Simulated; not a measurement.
SrMn2As2:

```
CELL_PARAMETERS angstrom
4.07631 0.00000 0.00000
-2.03815 3.53019 0.00000
0.00000 0.00000 7.35147
ATOMIC_POSITIONS crystal
Sr 0.00000 0.00000 0.00000
As 0.33333 0.66667 0.28204
As 0.66667 0.33333 0.71796
Mn 0.33333 0.66667 0.61232
Mn 0.66667 0.33333 0.38768
```

The cell is a database's computed one.

Base run:

- Program: an electronic-structure code
- Functional: PBEsol
- Potentials or basis: built-in PAW
- Cutoff: 420 eV (not typed: the program's choice for these potentials)
- k mesh: 6 × 6 × 3
- Occupations: fermi-dirac, width 0.05 eV
- Spin: collinear spin, ferromagnetic start
- Starting moments: [0.0, 0.0, 0.0, 5.0, 5.0] μB
- Fixed moment: 10 μB

Its results: pressure 9.1 GPa; site moments Sr +0.15; As +0.09; Mn +3.94 μB; largest force 1.386 eV/Å.

Question: The run is repeated on the same cell with these changes: fixed moment from 10 μB to 16 μB; moments at the start from [0.0, 0.0, 0.0, 5.0, 5.0] to [0.0, 0.0, 0.0, 8.0, 8.0]. What comes out?

Answer: Pressure 31.6 GPa; site moments Sr +0.57; As +0.79; Mn +4.46 μB; largest force 2.987 eV/Å.

Caveats: the total moment is fixed, so each spin has its own Fermi level; only a ferromagnetic start was run, and an antiferromagnetic order may lie lower in energy; the PAW data sets come from PBE, with cores solved anew for the run's functional, which leaves a small shift of forces and pressure; forces of over 1 eV/Å show positions far from the minimum, so gaps and moduli don't describe the material at rest; the thresholds are loose for stress; the pressure on the cell as given is tens of GPa (some runs).

Time and hardware: of two timed runs behind this (PBEsol single point; inputs of 5 atoms), the shorter needed 12 s of wall time and the longer 14 s, on one thread of Intel Xeon at 2.3 GHz. Launch command: `dft run input.yaml --threads 1 --pin off --max-ram 3584MiB --backend cpu --events-out ev --progress --plain --runs-dir out`. The hosts were shared, so the times are rough. The program was a development build.
